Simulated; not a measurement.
# NaMgH4SO6F: ²⁵Mg NMR of the central transition

Cell: a computed structure from the Materials Project (it need not be an observed phase), atoms as given.

Space group P2_1/m (No. 11); a = 5.7527, b = 7.2647, c = 7.2725 Å, β = 112.45°.

```
site  Wyckoff  site symmetry       x       y       z
  Na       2e              m  0.3646  0.2500  0.8010
  Mg       2a             -1  0.0000  0.0000  0.0000
  H5       4f              1  0.5712  0.5683  0.6987
  H7       4f              1  0.7054  0.0954  0.6334
   S       2e              m  0.1454  0.7500  0.6910
 O15       4f              1  0.1970  0.5827  0.8212
 O17       4f              1  0.6716  0.0454  0.7468
 O19       2e              m  0.3361  0.7500  0.5919
 O20       2e              m  0.1106  0.2500  0.4593
   F       2e              m  0.1178  0.2500  0.9788
```

One atom of each set is listed.

All values are calculated (DFT, r2SCAN, plane waves and PAW, scalar-relativistic, 500 eV cutoff, Γ-centred 4×3×3 k-points, Fermi–Dirac smearing 0.02 eV), not measured.

²⁵Mg has I = 5/2 and Q = 199.4 mb (Pyykkö 2018); at 28.2 T its Larmor frequency is ν₀ = 73.6 MHz. Only the quadrupole interaction is simulated: positions count from each site's isotropic chemical shift, and J coupling is left out, as are shift anisotropy and dipolar coupling, which fast spinning averages.

**Question.** Simulate the second-order pattern (fast magic-angle spinning, Gaussian broadening 0.2 kHz) of site Mg (2 F at 1.96 Å, 4 O at 2.10–2.11 Å).

**Answer.** The calculation gives C_Q = -4.20 MHz and η = 0.69, so ν_Q = 0.630 MHz and the centre of gravity lies at -22.7 ppm (-1.67 kHz).

(offset (kHz), height): (-4.089, 0), (-3.951, 2), (-3.813, 7), (-3.675, 9), (-3.537, 10), (-3.399, 14), (-3.261, 22), (-3.124, 25), (-2.986, 26), (-2.848, 28), (-2.710, 29), (-2.572, 32), (-2.434, 35), (-2.296, 42), (-2.158, 72), (-2.021, 100), (-1.883, 87), (-1.745, 79), (-1.607, 85), (-1.469, 91), (-1.331, 77), (-1.193, 63), (-1.056, 55), (-0.918, 50), (-0.780, 46), (-0.642, 43), (-0.504, 40), (-0.366, 38), (-0.228, 35), (-0.090, 23), (0.047, 5), (0.185, 0)

The largest force is 0.6 eV/Å, so the atoms aren't at the calculated equilibrium and relaxing them would move these values.

Cost: the run behind this (28 atoms in its input) took 73 s of wall time on one thread of Arm Neoverse V2. The command was `dft run input.yaml --threads 1 --pin off --max-ram 2560MiB --backend cpu --events-out ev --progress --plain --runs-dir out`. The host was shared with other jobs. The program was a development build.
